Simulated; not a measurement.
**AlSbO3: a ladder of calculations**

Cell of run 1: a computed structure from the Materials Project (it need not be an observed phase), atoms as given.

```
CELL_PARAMETERS angstrom
5.11810 0.00000 0.00000
0.00762 5.50321 0.00000
0.00809 0.01664 11.53030
ATOMIC_POSITIONS crystal
Al 0.99751 0.90202 0.73764
Al 0.50131 0.42825 0.26275
Al 0.49834 0.57179 0.76152
Al 0.00257 0.09819 0.23897
Sb 0.48998 0.05698 0.56551
Sb 0.00833 0.58132 0.43518
Sb 0.99094 0.41801 0.93375
Sb 0.51043 0.94457 0.06693
O 0.65120 0.47356 0.39882
O 0.84725 0.94399 0.60058
O 0.15322 0.05764 0.10184
O 0.34820 0.52602 0.89765
O 0.47706 0.33810 0.66286
O 0.02531 0.86357 0.33723
O 0.97562 0.13507 0.83653
O 0.52306 0.66163 0.16353
O 0.66630 0.16611 0.20164
O 0.83384 0.64030 0.79775
O 0.16595 0.35918 0.29932
O 0.33357 0.83369 0.70000
```

Sites (sets of like atoms) are named by element and the number of their first atom in this list.

Relaxed positions (PBE, cell held):

```
CELL_PARAMETERS angstrom
5.11810 0.00000 0.00000
0.00762 5.50321 0.00000
0.00809 0.01664 11.53030
ATOMIC_POSITIONS crystal
Al 0.00231 0.91432 0.73946
Al 0.49739 0.41600 0.26060
Al 0.50259 0.58379 0.76064
Al 0.99765 0.08587 0.23939
Sb 0.49533 0.06883 0.56634
Sb 0.00422 0.56965 0.43371
Sb 0.99540 0.42936 0.93379
Sb 0.50507 0.93209 0.06627
O 0.64689 0.46532 0.39639
O 0.85300 0.96413 0.60352
O 0.14748 0.03725 0.10343
O 0.35304 0.53326 0.89647
O 0.47519 0.35703 0.65859
O 0.02489 0.85810 0.34124
O 0.97460 0.14122 0.84148
O 0.52484 0.64376 0.15876
O 0.66057 0.15023 0.20314
O 0.83955 0.64819 0.79666
O 0.16039 0.35147 0.29671
O 0.33960 0.85012 0.70339
```

All runs are DFT with the program (plane waves and PAW, scalar-relativistic unless spin–orbit coupling is named, Γ-centred meshes, Fermi–Dirac smearing where given) in this cell.

Run 1: PBE, atoms as given; 420 eV, 5×4×2 k-points, smearing 0.02 eV.
Run 2: PBE, atoms relaxed; 420 eV, 5×4×2 k-points, smearing 0.02 eV.
Run 3: r2SCAN, at the relaxed atoms; 500 eV, 5×4×2 k-points, smearing 0.02 eV.
Run 4: PBE with spin–orbit coupling, at the relaxed atoms; 420 eV, 5×4×2 k-points, smearing 0.02 eV.

```
run  Sb5 V_zz (η)  Sb7 V_zz (η)  Sb8 V_zz (η)
  1  -38.7 (0.61)  -38.9 (0.62)  -38.6 (0.61)
  2  -39.1 (0.62)  -39.0 (0.63)  -39.1 (0.63)
  3  -41.0 (0.62)  -41.0 (0.62)  -41.0 (0.62)
  4             ?             ?             ?
```

V_zz in 10²¹ V/m²; 3 of the 20 sets of like atoms are followed.

Q: Estimate the row of run 4.

A: Sb5: -39.2 (0.62); Sb7: -39.2 (0.62); Sb8: -39.2 (0.62). It lies nearest to run 2, from whose tensors on these sites it differs by 0.18 at most (largest principal value of the difference, on Sb7). Taken one at a time, the positions of the atoms (as given or relaxed) move the tensors on these sites by up to 2.36 (largest principal value of the change, on Sb5), the functional (r2SCAN with its higher cutoff) by 1.95 (Sb7), spin–orbit coupling by 0.18 (Sb7).

With these PAW files V_zz is typically within 2 to 3 % of all-electron values, but misses above 10 % occur on Sb. In run 3 the atoms aren't at the calculated equilibrium (largest force 0.61 eV/Å).

Time and hardware: 4 timed runs behind this (inputs of 20 atoms) needed 63 s to 11 min of wall time each, on 2 threads of Arm Neoverse V1. Launch command: `dft run input.yaml --threads 2 --pin off --max-ram 5120MiB --backend cpu --events-out ev --progress --plain --runs-dir out`. The hosts were shared with other jobs. The program was a development build.
